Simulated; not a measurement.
Cu under compression and expansion

```
CELL_PARAMETERS angstrom
-1.44279 1.44279 1.37608
1.44279 -1.44279 1.37608
1.44279 1.44279 -1.37608
ATOMIC_POSITIONS crystal
Cu 0.00000 0.00000 0.00000
```

The cell is the one relaxed in the Materials Project (mp-998890), not relaxed further here; entries there can be hypothetical.

Methods: DFT, r2SCAN, all-electron LAPW, scalar-relativistic; DFT, r2SCAN, PAW with the program's default frozen-core files, scalar-relativistic.

For LAPW: a Γ-centred 18×18×18 k mesh, Fermi–Dirac smearing of 0.05 eV, basis error target 1 meV/atom, no spin polarisation. PAW takes a cutoff of 500 eV at this cell (files made with PBE, cores remade for this functional). The runs share mesh, smearing and spin set-up. Plane-wave (PAW) pressures include the program's estimate of the Pulay term.

The cell above is scaled evenly, with fractional coordinates and shape held.

```csv
V/V(cell),V (Å³/atom),"P, LAPW (GPa)","P, PAW (GPa)","free energy over the lowest listed, PAW (meV/atom)"
0.9405,10.776,11.71,11.92,24.5
0.9800,11.229,3.62,3.73,2.8
1.0000,11.458,0.20,0.28,0.0
1.0200,11.687,?,?,?
1.0600,12.146,-7.88,-7.86,17.3
```

Task: Fill in the row V/V(cell) = 1.0200.

Result: P, LAPW (GPa) = -2.83, P, PAW (GPa) = -2.77, free energy over the lowest listed, PAW (meV/atom) = 1.8.

Task: What do Birch–Murnaghan fits to the pressures give?

Result: LAPW: V0 = 11.47 Å³/atom, B0 = 160 GPa, B0′ = 5.1; PAW: V0 = 11.48 Å³/atom, B0 = 161 GPa, B0′ = 5.1.

PAW's V0 lies 0.05 % from the all-electron value and its B0 0.6 %. With shape and internal coordinates held, B0 is an upper bound to the relaxed modulus.

Timing: 10 timed runs behind this took 12 to 54 s of wall time each (median 36 s), on one thread of AMD EPYC 7R43 (Zen 3). Launch command: `dft run input.yaml --threads 1 --pin off --max-ram 2048MiB --backend cpu --events-out ev --progress --plain --runs-dir out`. The hosts were shared, and the program was a development build.
